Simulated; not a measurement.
## MnS: the effect of functional

Crystal: MnS.

```
Mn S
1.0
     0.00000    2.45686    2.45686
     2.45686    0.00000    2.45686
     2.45686    2.45686    0.00000
Mn S
1 1
Direct
  0.00000 0.00000 0.00000
  0.75000 0.75000 0.75000
```

The cell is a database's computed one.

The cell isn't the ideal one: volume scaled by 0.98.

Alike in all runs:

```yaml
Program: an electronic-structure code
Task: single point
Potentials_or_basis: all-electron LAPW, scalar-relativistic
Cutoff: 350 eV (chosen from the basis error)
Basis_error_allowed: 0.001 eV/atom
k_mesh: 9 × 9 × 9
Occupations: fermi-dirac, width 0.05 eV
Spin: collinear spin, ferromagnetic start
Starting_moments: "[4.0, 0.0] μB"
```

**Question.** One run gave: pressure 35.7 GPa; moment 3.56 μB. Which functional did it use?
A. PBEsol
B. LDA
C. r2SCAN

**Answer.** C.

```tsv
functional	pressure (GPa)	moment (μB)
LDA	-4.2	0.08
PBEsol	-0.1	0.22
r2SCAN	35.7	3.56
```

Caveats: the moment fell far below its start of 4 μB, so a state of higher moment may lie lower in energy (some runs); the starting moments weren't kept (some runs); a cell with one magnetic atom can't hold antiferromagnetic order, which such compounds often take (some runs).

Runs at the PBE level aren't shown here.

Wall times with 2 atoms in the input: PBEsol single point, 15 s; LDA single point, 17 s; r2SCAN single point, 28 s. They ran on 2 threads of AMD EPYC 7R43 (Zen 3). Each time covers all that its run computed. The hosts were shared with other jobs. The program was a development build.
